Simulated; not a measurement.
# Ga$_{3}$Se: moving Se off its site

Ga$_{3}$Se, Pm-3m, a = 4.225 Å. The structure is a Materials Project entry; whether it is the stable form wasn't checked. The program: PBEsol+D3(BJ), PAW, 420 eV, Γ-centred 12×12×12 mesh on 4 atoms, Gaussian smearing 0.15 eV; no spin polarisation.

```
Ga Se
1.0
     4.22492    0.00000    0.00000
     0.00000    4.22492    0.00000
     0.00000    0.00000    4.22492
Ga Se
3 1
Direct
  0.00000 0.50000 0.50000
  0.50000 0.00000 0.50000
  0.50000 0.50000 0.00000
  0.00000 0.00000 0.00000
```

Atom 4 (Se) moves by x along the unit vector (0.000, -0.707, -0.707), with its periodic images; all else is held. y is the free energy of the cell over the start, F the force along the path summed over the moved atoms. Symmetry makes y even in x.

| x (Å) | y (meV) | F (eV/Å) |
| --- | --- | --- |
| -0.450 | 137.4 | 0.78 |
| -0.270 | 41.8 | 0.34 |
| -0.090 | 4.2 | 0.10 |
| 0.000 | 0.0 | 0.00 |
| 0.180 | 17.6 | -0.20 |
| 0.315 | 58.9 | -0.42 |
| 0.360 | 80.0 | -0.52 |
| 0.405 | ? | ? |

Fit y = c2 x² + c4 x⁴ to the energies of the other rows, give the force constant, and predict energy and force of the missing row.

Least squares on the rows shown. y = 512.4 x² + 819.0 x⁴. The force constant is 2 c2 = 1.02 eV/Å² (for all images moving together, not for a lone atom). The force −dy/dx at the missing row is -0.63 eV/Å (computed -0.63). At x = 0.405 the fit asked for gives 106.1 meV. The run gave 105.8 meV, so the fit is 0.3 meV too high, a small miss on the scale of the series.

Spin polarisation was left out, and a magnetic state may lie lower.

Cost: 8 runs of about 5.3 core-minutes in all, on Intel Xeon Platinum 8488C (Sapphire Rapids) (shared hosts).